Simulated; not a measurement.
**LaH4S2NO8, one structure, two calculations**

Cell: a Materials Project structure (computed, not necessarily an observed phase), taken as it stands.

Space group P2_1/m (No. 11); a = 7.1701, b = 5.5497, c = 9.3553 Å, β = 98.55°.

| site | Wyckoff | site symmetry | x | y | z |
| --- | --- | --- | --- | --- | --- |
| La | 2e | m | 0.8022 | 0.2500 | 0.7239 |
| H3 | 2e | m | 0.8300 | 0.2500 | 0.1974 |
| H4 | 4f | 1 | 0.6238 | 0.3996 | 0.1465 |
| H6 | 2e | m | 0.3427 | 0.7500 | 0.6958 |
| S11 | 2e | m | 0.2761 | 0.2500 | 0.5659 |
| S12 | 2e | m | 0.1887 | 0.2500 | 0.0732 |
| N | 2e | m | 0.3154 | 0.7500 | 0.8006 |
| O17 | 2e | m | 0.9344 | 0.7500 | 0.0675 |
| O18 | 2e | m | 0.9002 | 0.7500 | 0.3685 |
| O19 | 2e | m | 0.4405 | 0.2500 | 0.6837 |
| O20 | 4f | 1 | 0.7182 | 0.5294 | 0.5233 |
| O21 | 4f | 1 | 0.3101 | 0.0296 | 0.0875 |
| O24 | 2e | m | 0.0775 | 0.2500 | 0.1975 |

One atom of each set is listed.

First run. Method: Kohn–Sham DFT, PBE, plane waves and PAW, scalar-relativistic, 420 eV cutoff, Γ-centred 3×4×3 k-points, Fermi–Dirac smearing 0.02 eV.

```json
{"site": "La", "V_zz (10²¹ V/m²)": "10.45", "η": "0.68"}
{"site": "H3", "V_zz (10²¹ V/m²)": "2.48", "η": "0.01"}
{"site": "H4", "V_zz (10²¹ V/m²)": "3.10", "η": "0.02"}
{"site": "H6", "V_zz (10²¹ V/m²)": "3.17", "η": "0.00"}
{"site": "S11", "V_zz (10²¹ V/m²)": "-0.59", "η": "0.22"}
{"site": "S12", "V_zz (10²¹ V/m²)": "0.65", "η": "0.36"}
{"site": "N", "V_zz (10²¹ V/m²)": "-0.86", "η": "0.90"}
{"site": "O17", "V_zz (10²¹ V/m²)": "13.63", "η": "0.04"}
{"site": "O18", "V_zz (10²¹ V/m²)": "13.88", "η": "0.06"}
{"site": "O19", "V_zz (10²¹ V/m²)": "13.73", "η": "0.03"}
{"site": "O20", "V_zz (10²¹ V/m²)": "13.81", "η": "0.09"}
{"site": "O21", "V_zz (10²¹ V/m²)": "12.90", "η": "0.17"}
{"site": "O24", "V_zz (10²¹ V/m²)": "12.98", "η": "0.18"}
```

Second run. The same atoms and settings, except that the cutoff is 550 eV.

(1) What does the second run give?

Answers

(1) 

```json
{"site": "La", "V_zz": "10.44", "η": "0.68", "change of V_zz": "-0.01"}
{"site": "H3", "V_zz": "2.44", "η": "0.01", "change of V_zz": "-0.04"}
{"site": "H4", "V_zz": "3.07", "η": "0.02", "change of V_zz": "-0.03"}
{"site": "H6", "V_zz": "3.13", "η": "0.00", "change of V_zz": "-0.04"}
{"site": "S11", "V_zz": "-0.59", "η": "0.22", "change of V_zz": "0.00"}
{"site": "S12", "V_zz": "0.65", "η": "0.36", "change of V_zz": "0.00"}
{"site": "N", "V_zz": "-0.86", "η": "0.90", "change of V_zz": "0.00"}
{"site": "O17", "V_zz": "13.65", "η": "0.04", "change of V_zz": "+0.02"}
{"site": "O18", "V_zz": "13.90", "η": "0.06", "change of V_zz": "+0.02"}
{"site": "O19", "V_zz": "13.75", "η": "0.03", "change of V_zz": "+0.02"}
{"site": "O20", "V_zz": "13.84", "η": "0.09", "change of V_zz": "+0.03"}
{"site": "O21", "V_zz": "12.91", "η": "0.18", "change of V_zz": "+0.01"}
{"site": "O24", "V_zz": "13.00", "η": "0.18", "change of V_zz": "+0.02"}
```

The largest change of V_zz is on H3, from 2.48 to 2.44. In per cent, |V_zz| changes by 0 on La, -2 to -1 on H, 0 on S, 0 on N, 0 on O (all sites that start above 0.5).

The largest force is 0.3 eV/Å, so the atoms aren't at the calculated equilibrium and relaxing them would move these values. Without spin–orbit coupling (the program notes it for La) the gradients can shift by some per cent, and by up to a factor of two, as the program warns. The lattice is static: at room temperature ammonium may turn and average the couplings of its hydrogen.

Run times: of two timed runs behind this (inputs of 32 atoms), the shorter took 92 s of wall time and the longer 2.1 min, on one thread of Arm Neoverse V1. Launch command: `dft run input.yaml --threads 1 --pin off --max-ram 2560MiB --backend cpu --events-out ev --progress --plain --runs-dir out`. The hosts were shared, so the times are rough. The program was a development build.
